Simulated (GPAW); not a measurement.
Runs of GPAW 26.7.0 on CuAu3. It takes space group Pm-3m (No. 221, cubic). The conventional cell has a = 3.980 Å, b = 3.980 Å, c = 3.980 Å, α = 90.00°, β = 90.00°, γ = 90.00°. Au (site symmetry 4/mmm) has 8 Au at 2.81 Å and 4 Cu at 2.81 Å as nearest neighbours. Cu (site symmetry m-3m) has 12 Au at 2.81 Å as nearest neighbours. 

```tsv
task	level	potentials or basis	cell	gap on the mesh (eV)	pressure (GPa)	V0 of scaled cells (Å³/atom)	B0 (GPa)
equation of state	PBEsol	PAW data sets generated in the run's folder for this functional, pw	as given	-	-	15.93	(a)
equation of state	LDA	the program's PAW data sets (release 1.2.1) made for this functional, pw	as given	-	-	15.52	(b)
single point	PBE	GPAW PAW data sets (gpaw-data 1.2.1), pw	as given	none	10.1	-	-
single point	PBE	GPAW PAW data sets (gpaw-data 1.2.1), pw	atoms moved at random, drawn with an rms of 0.05 Å	none	10.8	-	-
```

Alike in all rows: no spin polarisation; k mesh 7 × 7 × 7; cutoff (eV) 600; smearing fermi-dirac 0.05 eV.

Question: Fill in the values left out.

Answer: (a) 172; (b) 191.

Caveats: with these Cu and Au data sets, volumes or pressures lay over 1.5 % or 2 GPa off other programs in two to four cells of ten.

A k mesh can miss the band edges, and the runs leave out spin-orbit coupling on Au.

A gap of «none» marks a metal or a gap under the smearing width.

Wall-clock times with 4 atoms in the input: PBE single point (2 runs), 58 s to 6.8 min each; LDA equation of state, 5.4 min; PBEsol equation of state, 6 min. They ran on one thread of Intel Xeon at 2.7 GHz. Each time covers all that its run computed. The hosts were shared with other jobs, which can slow a run.
